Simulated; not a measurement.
Electric field gradients in HfRh3

Method: DFT PBEsol, scalar-relativistic, plane waves, PAW. Cutoff 420 eV, 12×12×12 k-points (Γ-centred), Fermi-Dirac smearing of 0.15 eV. No spin polarisation.

Relaxed structure:
```yaml
crystal:
  lattice:
    - [3.89747, 0.00000, 0.00000]
    - [0.00000, 3.89747, 0.00000]
    - [0.00000, 0.00000, 3.89747]
  atoms:
    - { symbol: Hf, position: [0.00000, 0.00000, 0.00000] }
    - { symbol: Rh, position: [0.00000, 0.50000, 0.50000] }
    - { symbol: Rh, position: [0.50000, 0.00000, 0.50000] }
    - { symbol: Rh, position: [0.50000, 0.50000, 0.00000] }
```

In a metal these results depend on the k mesh and the smearing. Spin–orbit coupling is left out, which matters for gradients at heavy nuclei.

Question: Give V_zz (10²¹ V/m²) and the asymmetry η at each distinct site.

Answer:
| atom | V_zz | η |
| --- | --- | --- |
| Hf (atom 1) | 0.000 | zero by symmetry |
| Rh (atom 2) | -3.43 | 0.00 |

Cost: 1 run of about 0.19 core-minutes, on Arm Neoverse V2 (shared hosts).